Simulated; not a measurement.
# Two inputs for AlN with Zr replacing Al

Cell: a supercell of AlN (wurtzite type, P6_3mc) built from an entry of the Crystallography Open Database (COD), with the ions relaxed around the defect (PBE).

```
Zr Al N
1.0
     9.33900    0.00000    0.00000
    -3.11300    5.39187    0.00000
     0.00000    0.00000    9.96200
Zr Al N
1 23 24
Cartesian
  -0.0880 1.8367 -0.1907
  0.0026 1.7977 5.0051
  -1.5312 4.4965 0.0451
  -1.5630 4.4952 4.9670
  3.1379 1.7722 0.0219
  3.1215 1.8017 4.9796
  1.6040 4.5583 0.0033
  1.5761 4.5055 4.9753
  6.2183 1.8069 0.0290
  6.2174 1.8051 4.9668
  4.6442 4.4210 0.0035
  4.6706 4.4743 4.9711
  1.5578 0.9103 2.5224
  1.5997 0.8752 7.4505
  -0.0005 3.5953 2.5261
  0.0112 3.6593 7.4039
  4.6648 0.8989 2.4999
  4.6795 0.9150 7.4759
  3.1104 3.5948 2.4885
  3.1138 3.5832 7.4745
  7.7817 0.9053 2.5227
  7.7226 0.8564 7.3977
  6.2301 3.5981 2.4909
  6.2359 3.5926 7.4668
  0.0020 1.7995 2.0090
  -0.0046 1.7968 6.9688
  -1.5493 4.5072 1.9387
  -1.5703 4.4918 6.8484
  3.1131 1.7968 1.9174
  3.1253 1.7995 6.8699
  1.5543 4.4968 1.9054
  1.5901 4.5165 6.8634
  6.2214 1.7951 1.9254
  6.2128 1.8126 6.8526
  4.6696 4.4968 1.9022
  4.6711 4.4563 6.8583
  1.5609 0.9057 4.4288
  1.6944 0.8225 9.3364
  0.0104 3.6000 4.4334
  0.0523 3.8025 9.2780
  4.6688 0.9015 4.3875
  4.6951 0.9443 9.3730
  3.1146 3.5929 4.3805
  3.0924 3.5509 9.3781
  7.7823 0.8921 4.4312
  7.5886 0.7454 9.2740
  6.2280 3.5954 4.3788
  6.2529 3.5996 9.3760
```

Atoms are numbered from 1 in the order listed; like atoms form one site, named after its first atom.

Reference run. Level of theory: DFT, PBE, plane waves and PAW, scalar-relativistic, collinear spin, 420 eV cutoff, Γ-centred 3×4×2 k-points, Fermi–Dirac smearing 0.01 eV. Start moments as typed (μB): 1 on each Zr, none on the rest.

Q: The input is changed as follows: `scf.occupations.width`: 0.01 → not typed; `scf.occupations.method`: fermi_dirac → tetrahedron_uncorrected; `basis.ecutwfc`: not typed → 600 eV; `scf.initial_density.chi_scale`: not typed → 0.1. What happens to V_zz (10²¹ V/m²) and η?

A: 

```csv
site,atom,V_zz reference,η reference,V_zz changed,η changed
Zr,1,6.19,0.52,6.19,0.52
Al5,5,0.70,0.45,0.70,0.45
Al14,14,-0.79,0.66,-0.79,0.66
N25,25,0.95,0.45,0.95,0.44
N27,27,-0.17,0.19,-0.17,0.19
N37,37,-0.48,0.84,-0.49,0.84
N38,38,-1.79,0.11,-1.79,0.11
N39,39,0.44,0.94,0.44,0.94
N40,40,-2.69,0.14,-2.70,0.14
N45,45,0.42,0.85,0.42,0.85
N46,46,-2.53,0.15,-2.54,0.15
N48,48,0.51,0.16,0.51,0.16
```

No V_zz moves by more than 0.01. The table leaves out 36 of the 48 sites, with |V_zz| up to 1.69; their tensors move by 0.01 at most along any direction. The statements above cover all sites. New warnings: band table not solved further.

On the reference run: The defect repeats with the cell of 48 atoms, so it feels its images: sites between two images don't show the values beside a lone defect, and zeros or small values of η there can come from the images' arrangement. Al and N carry a gradient in the pure host already, so the values there aren't the defect's effect alone. The centre was started off its lattice site, so that it could distort. Without spin–orbit coupling (the program notes it for Zr) the gradients can shift by some per cent, and by up to a factor of two, as the program warns. With a gap of 0.2 eV on this mesh, small gradients can still move by 0.1 × 10²¹ V/m² or more as the k-mesh gets denser. The cell keeps the host's lattice, where the PBE pressure is 8 GPa. The run lost most of its start moments on Zr; a state with other moments may lie lower.

Cost: of two timed runs behind this (inputs of 48 atoms), the shorter took 2.6 min of wall time and the longer 9.4 min, on 4 threads of Intel Xeon Platinum 8488C (Sapphire Rapids). Launch command: `dft run input.yaml --threads 4 --pin off --max-ram 10240MiB --backend cpu --events-out ev --progress --plain --runs-dir out`. The machines were shared with other jobs. The program was a development build.
